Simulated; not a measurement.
Runs of the program on Gd2CCl. Symmetry: R-3m, No. 166, trigonal system. Conventional cell: a = 3.697 Å, b = 3.697 Å, c = 20.573 Å, α = 90.00°, β = 90.00°, γ = 120.00°. Gd (site symmetry 3m) has 3 C at 2.50 Å as nearest neighbours. Cl (site symmetry -3m) is surrounded by 6 Gd at 3.02 Å. C (site symmetry -3m) is surrounded by 6 Gd at 2.50 Å. The cell comes from a database or a generator and needn't be the stable form of this composition.

| spin | k mesh | gap on the mesh (eV) | pressure (GPa) | moment (μB) | largest force (eV/Å) |
| --- | --- | --- | --- | --- | --- |
| off | 8 × 8 × 8 | none | -0.4 | - | 0.15 |
| collinear, ferromagnetic start | 8 × 8 × 8 | none | 0.5 | 14.23 | 0.22 |
| non-collinear, random start | 6 × 6 × 6 | none | (a) | 14.40 | 0.12 |
| collinear, random start | 8 × 8 × 8 | none | 0.5 | 14.23 | 0.22 |

Alike in all rows: task single point; level PBE; potentials or basis built-in PAW; cell as given; cutoff (eV) 420; smearing fermi-dirac 0.05 eV.

Question: Estimate the missing entries.

Answer: (a) 0.6.

Caveats: without U or exact exchange the f levels are misplaced, which can close gaps and shift moments and volumes; spin-orbit coupling is left out, which moves the levels of the heavy elements (some runs); an odd number of electrons without spin polarisation forces a metal (some runs); a magnetic or distorted state may lie lower (some runs); the starting moments weren't kept (some runs).

A k mesh can miss the band edges, and the runs leave out spin-orbit coupling on Gd.

A gap of «none» marks a metal or a gap under the smearing width.

Cost: 4 timed runs behind this (PBE single point; inputs of 4 atoms) took 9.7 s to 8.8 min of wall time each, on 2 threads of Arm Neoverse V1. Launch command: `dft run input.yaml --threads 2 --pin off --max-ram 5632MiB --backend cpu --events-out ev --progress --plain --runs-dir out`. The hosts were shared, so the times are rough. The program was a development build.
